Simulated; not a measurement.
Convergence of Ni$_{3}$Sn with the occupation rule

Theory: DFT PBE, scalar-relativistic, plane waves, PAW.

```
CELL_PARAMETERS angstrom
4.22470 0.00000 0.00000
0.00000 5.27822 0.00000
0.00000 0.00000 4.49737
ATOMIC_POSITIONS crystal
Ni 0.50000 0.74815 0.83105
Ni 0.50000 0.25185 0.83105
Ni 0.00000 0.75185 0.16895
Ni 0.00000 0.24815 0.16895
Ni 0.00000 0.50000 0.69570
Ni 0.50000 0.00000 0.30430
Sn 0.50000 0.50000 0.32969
Sn 0.00000 0.00000 0.67031
```

The plane-wave cutoff is 420 eV. The Γ-centred k-mesh is 8×8×8 and the spin treatment is unpolarised.

The atoms are held and the occupation rule is swept. Energies are extrapolated to zero smearing and count from the reference run, 8×8×8 Γ-centred mesh, Gaussian smearing 0.1 eV. The cell isn't necessarily relaxed at this level. Pressure is positive in compression.

```
      rule, width (eV)  ΔE (meV/atom)  ΔF, free energy (meV/atom) P (GPa) largest change of a force component (eV/Å)
          Gaussian 0.1           0.00                        0.00     6.73                                       0.000
         Gaussian 0.02           0.08                        1.44     6.70                                       0.003
          Gaussian 0.2              ?                           ?        ?                                           ?
          Gaussian 0.3           1.83                       -13.2     7.03                                       0.008
          Gaussian 0.5           5.18                       -44.8     7.73                                       0.025
      Fermi–Dirac 0.05           0.09                       -0.97     6.75                                       0.001
       Fermi–Dirac 0.3              ?                           ?        ?                                           ?
       Fermi–Dirac 0.5          -0.65                        -355    13.02                                       0.068
Methfessel–Paxton 0.05           0.07                        1.48     6.70                                       0.002
 Methfessel–Paxton 0.2          -0.09                        1.99     6.66                                       0.003
 Methfessel–Paxton 0.3              ?                           ?        ?                                           ?
             cold 0.02              ?                           ?        ?                                           ?
           tetrahedron          -0.23                        1.21     6.70                                       0.008
```

(1) Fill in the withheld rows.

## Answers

(1) The withheld rows:

```csv
"rule, width (eV)",ΔE (meV/atom),"ΔF, free energy (meV/atom)",P (GPa),largest change of a force component (eV/Å)
Gaussian 0.2,0.45,-4.56,6.82,0.003
Fermi–Dirac 0.3,8.31,-122,9.25,0.043
Methfessel–Paxton 0.3,0.59,4.17,6.59,0.009
cold 0.02,0.08,1.51,6.70,0.004
```

Time and hardware: 13 timed runs behind this (PBE single point; inputs of 8 atoms) took 43 to 60 s of wall time each (median 50 s), on 2 threads of Intel Xeon at 2.5 GHz (Skylake/Cascade Lake) or Intel Xeon at 2.7 GHz. Launch command: `dft run input.yaml --threads 2 --pin off --max-ram 5120MiB --backend cpu --events-out ev --progress --plain --runs-dir out`. The hosts were shared with other jobs. The program was a development build.
